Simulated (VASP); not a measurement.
# GaAs (Pmm2) in VASP: a series of runs

The runs below take GaAs through single point, with PBEsol.

Program: VASP 6.6.1. These are calculated values, not measurements. Logs are shortened: lines on timing, memory, paths and dates and some standing lists are left out, and cuts for length are marked.

**1. The structure**

Symmetry: Pmm2, No. 25, orthorhombic system. The conventional cell has a = 2.675 Å, b = 5.269 Å, c = 2.822 Å, α = 90.00°, β = 90.00°, γ = 90.00°. Around As (site symmetry mm2) lie 4 As at 2.68 to 2.82 Å and 2 Ga at 2.82 Å. Around Ga (site symmetry mm2) lie 4 Ga at 2.68 to 2.82 Å and 2 As at 2.82 Å.

Measurements of this composition are mostly on another form, of space group No. 216.

**2. Single point, PBEsol**

Contents of INCAR:

```
SYSTEM = GaAs
PREC = Accurate ; ENCUT = 500
EDIFF = 1E-6 ; ISMEAR = 0
SIGMA = 0.05 ; LREAL = .FALSE.
LASPH = .TRUE. ; NELM = 100
ALGO = Normal ; ISIF = 2
LWAVE = .FALSE. ; LCHARG = .FALSE.
GGA = PS ; NBANDS = 16
ADDGRID = .FALSE.
```

Contents of KPOINTS:

```
Automatic mesh
0
G
  5 3 5
  0 0 0
```

Contents of POSCAR:

```
GaAs
1.0
    2.6750630000      0.0000000000      0.0000000000
    0.0000000000      5.2694780000      0.0000000000
    0.0000000000      0.0000000000      2.8221000000
As Ga
1 1
Direct
    0.0000000000      0.0000000000      0.0006130000
    0.0000000000      0.5000000000      0.6493870000
```

Potentials or basis: VASP PAW PBE potentials, release 64 (As, Ga_h).

Launch:

```bash
> cat potpaw_PBE.64/As/POTCAR potpaw_PBE.64/Ga_h/POTCAR > POTCAR
> mpirun -np 1 vasp_std > vasp.out
```

OUTCAR:

```text
SYSTEM = GaAs
   PREC = Accurate
   ENCUT = 500
   EDIFF = 1E-6
   ISMEAR = 0
   LREAL = .FALSE.
   LASPH = .TRUE.
   NELM = 100
   ISIF = 2
   GGA = PS

 Found     18 irreducible k-points:

 Following reciprocal coordinates:
            Coordinates               Weight
  0.000000  0.000000  0.000000      1.000000
  0.200000  0.000000  0.000000      2.000000
  0.400000  0.000000  0.000000      2.000000
  0.000000  0.333333  0.000000      2.000000
  0.200000  0.333333  0.000000      4.000000
  0.400000  0.333333  0.000000      4.000000
   k-points           NKPTS =     18   k-points in BZ     NKDIM =     18   number of bands    NBANDS=     16
   number of dos      NEDOS =    301   number of ions     NIONS =      2
   total plane-waves  NPLWV =  19200
   dimension x,y,z NGX =    20 NGY =   40 NGZ =   24
   dimension x,y,z NGXF=    40 NGYF=   80 NGZF=   48
   ions per type =               1   1
   NGX,Y,Z   is equivalent  to a cutoff of  12.43, 12.62, 14.14 a.u.
   NGXF,Y,Z  is equivalent  to a cutoff of  24.86, 25.24, 28.28 a.u.
 SYSTEM =  GaAs
   PREC   = accura    normal or accurate (medium, high low for compatibility)
   ISTART =      0    job   : 0-new  1-cont  2-samecut
   ICHARG =      2    charge: 1-file 2-atom 10-const
   ISPIN  =      1    spin polarized calculation?
   LNONCOLLINEAR =      F non collinear calculations
   LSORBIT =      F    spin-orbit coupling
   LASPH  =      T    aspherical Exc in radial PAW
   ENCUT  =  500.0 eV  36.75 Ry    6.06 a.u.   4.88  9.61  5.15*2*pi/ulx,y,z
   NELM   =    100;   NELMIN=  2; NELMDL= -5     # of ELM steps
   EDIFF  = 0.1E-05   stopping-criterion for ELM
   LREAL  =      F    real-space projection
   EDIFFG = 0.1E-04   stopping-criterion for IOM
   NSW    =      0    number of steps for IOM
   IBRION =     -1    ionic relax: 0-MD 1-quasi-New 2-CG
   NFREE  =      0    steps in history (QN), initial steepest desc. (CG)
   ISIF   =      2    stress and relaxation
   ISYM   =      2    0-nonsym 1-usesym 2-fastsym
   POTIM  = 0.5000    time-step for ionic-motion
   TEBEG  =    0.0;   TEEND  =   0.0 temperature during run
   PSTRESS=    0.0 pullay stress
   NELECT =      18.0000    total number of electrons
   NUPDOWN=      -1.0000    fix difference up-down
   EMIN   =  10.00;   EMAX   =-10.00  energy-range for DOS
   EFERMI =   0.00;   METHOD = LEGACY
   ISMEAR =     0;   SIGMA  =   0.05  broadening in eV -4-tet -1-fermi 0-gaus
   EFERMI_NEDOS =   21; number of points for ismear=-14 and -15
   IALGO  =     38    algorithm
   IMIX   =      4    mixing-type and parameters
     AMIX     =   0.40;   BMIX     =  1.00
     AMIX_MAG =   1.60;   BMIX_MAG =  1.00
  volume/ion in A,a.u.               =      19.89       134.23
  Fermi-wavevector in a.u.,A,eV,Ry     =   1.256824  2.375052 21.491839  1.579606
  Thomas-Fermi vector in A             =   2.390513
   LORBIT       =      0    0 simple, 1 ext, 2 COOP (PROOUT), +10 PAW based schemes
   GGA     = PS    functional components
   LHFCALC =     F    Hartree Fock is set to
   AEXX    =    0.0000 exact exchange contribution
   IVDW    =     0    specifies the selected vdW correction
   LEPSILON=     F    determine dielectric tensor
   LRPA    =     F    only Hartree local field effects (RPA)
 non-spin polarized calculation
 Gauss-broadening in eV      SIGMA  =   0.05
  energy-cutoff  :      500.00
  volume of cell :       39.78
 maximum number of plane-waves:      1020
 NGX is ok and might be reduce to    20
   NGX =  9   NGY = 19   NGZ = 11

 number of electron      17.9999984 magnetization

 Free energy of the ion-electron system (eV)
  ---------------------------------------------------
  ext. energy  EPLUGINS =         0.00000000
  ---------------------------------------------------
  free energy    TOTEN  =        -8.11412316 eV

  energy without entropy =       -8.10894519  energy(sigma->0) =       -8.11153417

 E-fermi :   6.1264     XC(G=0): -10.6566

 val. band max:        6.0928427561   @ k =   0.2000   0.3333   0.2000
 cond. band min:       6.1429825067   @ k =   0.4000   0.3333   0.4000
 fundamental gap:      0.0501397506
 Fermi energy:         6.1264277789

 k-point     1 :       0.0000    0.0000    0.0000
  band No.  band energies     occupation
      1      -9.0342      2.00000
      2      -8.9355      2.00000
      3      -8.6788      2.00000
      4      -8.5992      2.00000
      5      -8.5515      2.00000
      6      -7.8124      2.00000
      7      -1.7265      2.00000
      8       0.4404      2.00000
      9       9.7334      0.00000
     10      11.4361      0.00000
     11      12.9083      0.00000
     12      13.6928      0.00000
     13      15.8406      0.00000
     14      17.0667      0.00000
     15      17.6354      0.00000
     16      18.1481      0.00000

 k-point     2 :       0.2000    0.0000    0.0000
  band No.  band energies     occupation
      1      -8.9462      2.00000
      2      -8.8443      2.00000
      3      -8.6776      2.00000
      4      -8.6712      2.00000
      5      -8.6095      2.00000
      6      -7.0466      2.00000
      7      -0.9283      2.00000
      8       1.2081      2.00000
      9       6.1893      0.07549
     10      10.3954      0.00000
     11      11.8820      0.00000
     12      13.5118      0.00000
     13      14.5864      0.00000
     14      15.6194      0.00000
     15      17.6253      0.00000
     16      18.6075      0.00000

 k-point     3 :       0.4000    0.0000    0.0000
  band No.  band energies     occupation
      1      -8.8995      2.00000
      2      -8.7977      2.00000
      3      -8.7017      2.00000
      4      -8.6601      2.00000
      5      -8.6202      2.00000
      6      -4.9803      2.00000
      7       0.8258      2.00000
      8       1.6018      2.00000
      9       3.0536      2.00000
     10       6.0871      1.73344
     11      10.3015      0.00000
     12      11.8636      0.00000
     13      15.6013      0.00000
     14      16.6593      0.00000
     15      19.6843      0.00000
     16      20.4171      0.00000

 k-point     4 :       0.0000    0.3333    0.0000
  band No.  band energies     occupation
      1      -9.0316      2.00000
      2      -8.8976      2.00000
      3      -8.6821      2.00000
      4      -8.5994      2.00000
      5      -8.5512      2.00000
      6      -7.6596      2.00000
      7      -3.2967      2.00000
      8       3.5113      2.00000
      9       8.6721      0.00000
     10       9.8618      0.00000
     11      11.5635      0.00000
     12      14.1239      0.00000
     13      15.3756      0.00000
     14      16.8456      0.00000
     15      16.8751      0.00000
     16      17.8118      0.00000

 k-point     5 :       0.2000    0.3333    0.0000
  band No.  band energies     occupation
      1      -8.9449      2.00000
      2      -8.8149      2.00000
      3      -8.6839      2.00000
      4      -8.6718      2.00000
      5      -8.6094      2.00000
      6      -6.8883      2.00000
      7      -2.4860      2.00000
      8       4.2425      2.00000
      9       6.3537      0.00000
     10       9.3701      0.00000
     11      10.5071      0.00000
     12      11.0209      0.00000
     13      15.0003      0.00000
     14      16.3364      0.00000
     15      17.8920      0.00000
     16      18.6795      0.00000

 k-point     6 :       0.4000    0.3333    0.0000
  band No.  band energies     occupation
      1      -8.8969      2.00000
      2      -8.8015      2.00000
      3      -8.7016      2.00000
      4      -8.6608      2.00000
      5      -8.6016      2.00000
      6      -4.8604      2.00000
      7      -0.1194      2.00000
      8       1.1356      2.00000
      9       4.6265      2.00000
     10       6.6381      0.00000
     11      11.4782      0.00000
     12      12.0474      0.00000
     13      12.8057      0.00000
     14      16.9903      0.00000
     15      17.6622      0.00000
     16      18.5949      0.00000

 [... further k-points ...]

------------------------ aborting loop because EDIFF is reached ----------------------------------------

  FORCE on cell =-STRESS in cart. coord.  units (eV):
  Direction    XX          YY          ZZ          XY          YZ          ZX
  --------------------------------------------------------------------------------------
  -------------------------------------------------------------------------------------
  Total       -3.3177780     -1.3501979      1.1963715      0.0000000      0.0000000      0.0000000
  in kB     -133.6238246    -54.3793490     48.1839743      0.0000000      0.0000000      0.0000000
  external PRESSURE =     -46.6063998 kB  Pullay stress =       0.0000000 kB

 VOLUME and BASIS-vectors are now :
 -----------------------------------------------------------------------------
  energy-cutoff  :      500.00
  volume of cell :       39.78
      direct lattice vectors                 reciprocal lattice vectors
     2.675063000  0.000000000  0.000000000     0.373822972  0.000000000  0.000000000
     0.000000000  5.269478000  0.000000000     0.000000000  0.189772118  0.000000000
     0.000000000  0.000000000  2.822100000     0.000000000  0.000000000  0.354346054

 POSITION                                       TOTAL-FORCE (eV/Angst)
 -----------------------------------------------------------------------------------
      0.00000      0.00000      0.00173         0.000000      0.000000     -0.063987
      0.00000      2.63474      1.83264         0.000000      0.000000      0.063987
 -----------------------------------------------------------------------------------
    total drift:                                0.000000     -0.000000      0.000394

  FREE ENERGIE OF THE ION-ELECTRON SYSTEM (eV)
  ---------------------------------------------------
  free  energy   TOTEN  =        -8.1141231589 eV

  energy  without entropy=       -8.1089451863  energy(sigma->0) =       -8.11153417
```

Wall time 5.8 s (1 thread of Intel Xeon 6975P-C (Granite Rapids), shared host); peak memory 0.14 GiB.

The run converged, but some of its settings lie outside the range that counts as converged, so its numbers aren't taken as properties of the crystal.

Results:

- Free energy: -8.1141 eV
- Pressure: -4.7 GPa
- Largest force: 0.064 eV/Å
- Band gap on the k mesh: none (metal or under the smearing width)

Caveat: the k mesh is coarse (spacing up to 0.47 Å⁻¹), so the values aren't converged; the cutoff is under 1.25 times the usual one of these potentials, so pressure, stress and relaxed cells hold a basis-set (Pulay) error; the PAW data sets were made with another functional, which shifts forces and pressure a little.

**3. Single point, PBEsol**

INCAR is that of step 2.

KPOINTS is that of step 2.

Contents of POSCAR:

```
GaAs
1.0
    2.6750630000      0.0000000000      0.0000000000
    0.0000000000      5.2694780000      0.0000000000
    0.0000000000      0.0000000000      2.8221000000
As Ga
1 1
Direct
    0.0141310000      0.0026390000     -0.0361220000
   -0.0024510000      0.4976780000      0.6388620000
```

Potentials or basis: VASP PAW PBE potentials, release 64 (As, Ga_h).

Launch:

```bash
> cat potpaw_PBE.64/As/POTCAR potpaw_PBE.64/Ga_h/POTCAR > POTCAR
> mpirun -np 1 vasp_std > vasp.out
```

Wall time 12 s (1 thread of Intel Xeon 6975P-C (Granite Rapids), shared host); peak memory 0.16 GiB.

These settings aren't checked as converged: the numbers below hold their error.

Results:

- Free energy: -8.1179 eV
- Pressure: -4.5 GPa
- Largest force: 0.079 eV/Å
- Band gap on the k mesh: none (metal or under the smearing width)

Caveat: the k mesh is coarse (spacing up to 0.47 Å⁻¹), so the values aren't converged; the cutoff is under 1.25 times the usual one of these potentials, so pressure, stress and relaxed cells hold a basis-set (Pulay) error; the PAW data sets were made with another functional, which shifts forces and pressure a little.

**4. Single point, PBEsol**

Changes to INCAR since step 3:

```diff
@@ -1,3 +1,3 @@
 SYSTEM = GaAs
-PREC = Accurate ; ENCUT = 500
+PREC = Accurate ; ENCUT = 400
 EDIFF = 1E-6 ; ISMEAR = 0
```

Contents of KPOINTS:

```
Automatic mesh
0
G
  6 3 6
  0 0 0
```

Contents of POSCAR:

```
GaAs
1.0
    2.6750630000      0.0000000000      0.0000000000
    0.0000000000      5.2694780000      0.0000000000
    0.0000000000      0.0000000000      2.8221000000
As Ga
1 1
Direct
    0.0000000000      0.0000000000      0.0006130000
    0.0000000000      0.5000000000      0.6493870000
```

Launch:

```bash
> cat potpaw_PBE.64/As/POTCAR potpaw_PBE.64/Ga_h/POTCAR > POTCAR
> mpirun -np 1 vasp_std > vasp.out
```

Wall time 5.4 s (1 thread of Intel Xeon 6975P-C (Granite Rapids), shared host); peak memory 0.14 GiB.

The run converged, but a check on its numbers failed (symmetry, net force, bounds or a known fault of this set-up), so they aren't taken as properties of the crystal.

Caveat: the k mesh is coarse (spacing up to 0.40 Å⁻¹), so the values aren't converged; the cutoff lies under the usual one of these potentials, so the numbers hold a large basis-set error; the PAW data sets were made with another functional, which shifts forces and pressure a little.

**5. Single point, PBEsol**

INCAR is that of step 4.

KPOINTS is that of step 4.

Contents of POSCAR:

```
GaAs
1.0
    2.6750630000      0.0000000000      0.0000000000
    0.0000000000      5.2694780000      0.0000000000
    0.0000000000      0.0000000000      2.8221000000
As Ga
1 1
Direct
    0.0141310000      0.0026390000     -0.0361220000
   -0.0024510000      0.4976780000      0.6388620000
```

Launch:

```bash
> cat potpaw_PBE.64/As/POTCAR potpaw_PBE.64/Ga_h/POTCAR > POTCAR
> mpirun -np 1 vasp_std > vasp.out
```

It took 8.1 s on 1 thread of Intel Xeon 6975P-C (Granite Rapids), shared host; peak memory 0.15 GiB.

The run converged, but a check on its numbers failed (symmetry, net force, bounds or a known fault of this set-up), so they aren't taken as properties of the crystal.

Caveat: the k mesh is coarse (spacing up to 0.40 Å⁻¹), so the values aren't converged; the cutoff lies under the usual one of these potentials, so the numbers hold a large basis-set error; the PAW data sets were made with another functional, which shifts forces and pressure a little.

**6. Single point, PBEsol**

Changes to INCAR since step 5:

```diff
@@ -1,3 +1,3 @@
 SYSTEM = GaAs
-PREC = Accurate ; ENCUT = 400
+PREC = Accurate ; ENCUT = 500
 EDIFF = 1E-6 ; ISMEAR = 0
```

KPOINTS is that of step 5.

Contents of POSCAR:

```
GaAs
1.0
    2.6750630000      0.0000000000      0.0000000000
    0.0000000000      5.2694780000      0.0000000000
    0.0000000000      0.0000000000      2.8221000000
As Ga
1 1
Direct
    0.0000000000      0.0000000000      0.0006130000
    0.0000000000      0.5000000000      0.6493870000
```

Potentials or basis: VASP PAW PBE potentials, release 64 (As, Ga_h).

Launch:

```bash
> cat potpaw_PBE.64/As/POTCAR potpaw_PBE.64/Ga_h/POTCAR > POTCAR
> mpirun -np 1 vasp_std > vasp.out
```

Wall time 7.1 s (1 thread of Intel Xeon 6975P-C (Granite Rapids), shared host); peak memory 0.16 GiB.

The run converged, but some of its settings lie outside the range that counts as converged, so its numbers aren't taken as properties of the crystal.

What came out:

```yaml
Free_energy: -8.4027 eV
Pressure: -3.6 GPa
Largest_force: 0.090 eV/Å
Band_gap_on_the_k_mesh: none (metal or under the smearing width)
```

Caveat: the k mesh is coarse (spacing up to 0.40 Å⁻¹), so the values aren't converged; the cutoff is under 1.25 times the usual one of these potentials, so pressure, stress and relaxed cells hold a basis-set (Pulay) error; the PAW data sets were made with another functional, which shifts forces and pressure a little.

**7. The reference run**

An earlier run on the cell as given: functional PBE; potentials or basis VASP PAW PBE potentials, release 64 (As, Ga_d); cutoff 520 eV; k mesh 10 × 5 × 9; occupations fermi-dirac, width 0.05 eV; no spin polarisation.

- Pressure: 0.1 GPa
- Largest force: 0.059 eV/Å
- Band gap on the k mesh: none (metal or under the smearing width)
